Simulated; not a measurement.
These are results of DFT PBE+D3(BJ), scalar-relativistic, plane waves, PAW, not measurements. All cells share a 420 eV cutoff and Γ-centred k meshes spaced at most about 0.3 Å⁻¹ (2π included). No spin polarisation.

These are static total energies at zero pressure.

Two relaxed structures of SnO₂:

A.

Space group P6_3/mmc (No. 194). a = 3.212 Å, b = 3.212 Å, c = 10.343 Å, α = 90.00°, β = 90.00°, γ = 120.00°
```
atom  site  symmetry       x       y       z
  Sn    2a      -3m.  0.0000  0.0000  0.5000
   O    4f       3m.  0.6667  0.3333  0.4019
```

B.

Space group P4_2/mnm (No. 136). a = 4.794 Å, b = 4.794 Å, c = 3.230 Å, α = 90.00°, β = 90.00°, γ = 90.00°
| atom | site | symmetry | x | y | z |
| --- | --- | --- | --- | --- | --- |
| Sn | 2a | m.mm | 0.5000 | 0.5000 | 0.5000 |
| O | 4f | m.2m | 0.1938 | 0.8062 | 0.5000 |

Question: Which would you expect to be lower, and how large is the difference?

Answer: B is lower, by 212 meV/atom. A has space group P6_3/mmc (No. 194), 15.4 Å³/atom and a gap of 2.08 eV on its mesh; B has the rutile type, space group P4_2/mnm (No. 136), 12.4 Å³/atom and a gap of 0.84 eV. In A, Sn has 6 O at 2.11 Å; around O lie 3 Sn at 2.11 Å. In B, around Sn lie 6 O at 2.08 Å; O has 3 Sn at 2.08 Å. Origin: A and B, each reached from a Materials Project cell.

Kohn–Sham gaps at this level usually fall short of measured ones.
